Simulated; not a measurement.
A run of the program is set up as follows.

Contents of input.yaml:

```yaml
crystal:
  lattice:
    - [3.086, 0.0, 0.0]
    - [-1.543, 2.6725543961, 0.0]
    - [0.0, 0.0, 3.306]
  atoms:
    - { symbol: Nb, position: [0.0, 0.0, 0.0] }
    - { symbol: B, position: [0.6666666667, 0.3333333333, 0.5] }
    - { symbol: B, position: [0.3333333333, 0.6666666667, 0.5] }
kpoints:
  mp_grid: { grid: [10, 10, 8] }
scf:
  occupations: { method: fermi_dirac, width: 0.05 }
hamiltonian:
  xc: pbesol
  pseudopotentials: { kind: all_electron, lapw: { basis_error: 0.002 } }
output:
  forces: true
  stress: true
relax:
  f_tol: 0.01
  max_steps: 60
  cell: { p_target: 30 }
```

Potentials or basis: all-electron LAPW, scalar-relativistic.

Launch:

```bash
$ dft run input.yaml --threads 2 --pin off --max-ram 8192MiB --backend cpu --events-out ev --progress --plain --runs-dir out
```

Problem. Estimate the space group after relaxing (to 0.05 Å).

Solution. P6/mmm (No. 191).

Problem. Estimate the relaxed cell.

Solution. a = 3.015 Å, b = 3.015 Å, c = 3.187 Å, α = 90.00°, β = 90.00°, γ = 120.00°.

Problem. What does it give for the relaxed volume?

Solution. 8.36 Å³/atom.

Final structure:
```
Nb B
1.0
     3.01511    0.00000    0.00000
    -1.50756    2.61116    0.00000
     0.00000    0.00000    3.18678
Nb B
1 2
Direct
  0.00000 0.00000 0.00000
  0.66667 0.33333 0.50000
  0.33333 0.66667 0.50000
```

The PBEsol cell relaxation behind this (3 atoms in its input) needed 20 s of wall time on 2 threads of Arm Neoverse V1, with a peak memory of 0.34 GiB. The host was shared, so the time is rough. The program was a development build.
